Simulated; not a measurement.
**YbSn3 under changes of volume**

One of the cells (28.716 Å³/atom); the others are scaled copies at fixed shape and fractional positions:

```
CELL_PARAMETERS angstrom
4.86100 0.00000 0.00000
0.00000 4.86100 0.00000
0.00000 0.00000 4.86100
ATOMIC_POSITIONS crystal
Yb 0.00000 0.00000 0.00000
Sn 0.50000 0.50000 0.00000
Sn 0.50000 0.00000 0.50000
Sn 0.00000 0.50000 0.50000
```

* Program: an electronic-structure code
* Functional: PBEsol
* Potentials or basis: built-in PAW
* Cutoff: 420 eV (not typed: the program's choice for these potentials)
* k mesh: 6 × 6 × 6
* Occupations: fermi-dirac, width 0.05 eV
* Spin: collinear spin, ferromagnetic start
* Starting moments: [1.0, 0.0, 0.0, 0.0] μB

| volume (Å³/atom) | energy over the lowest point (meV/atom) | pressure (GPa) |
| --- | --- | --- |
| 26.993 | 0.00 | -3.8 |
| 27.567 | 15.01 | -4.6 |
| 28.141 | ? | ? |
| 28.716 | 52.59 | -5.8 |
| 29.290 | 74.55 | -6.4 |
| 29.864 | 98.27 | -6.8 |
| 30.438 | 123.54 | -7.2 |

Q: What does the run at 28.141 Å³/atom give?

A: Energy over the lowest point 32.64 meV/atom; pressure -5.2 GPa.

Worked out: A Birch-Murnaghan fit of order 3 (a polynomial in V^(-2/3)) to the other rows has no minimum within the range. It gives 32.63 meV/atom at 28.141 Å³/atom, against the run's 32.64, and -dE/dV = -5.3 GPa, against -5.2.

Energies are extrapolated to zero smearing.

Caveats: without U or exact exchange the f levels are misplaced, which can shift volumes; the PAW data sets come from PBE, with cores solved anew for the run's functional, which leaves a small shift of forces and pressure; the starting moments weren't kept.

Timing: 7 timed runs behind this (PBEsol single point; inputs of 4 atoms) took 11 to 15 s of wall time each (median 14 s), on one thread of Intel Xeon at 2.3 GHz. Launch command: `dft run input.yaml --threads 1 --pin off --max-ram 3584MiB --backend cpu --events-out ev --progress --plain --runs-dir out`. The hosts were shared, so the times are rough. The program was a development build.
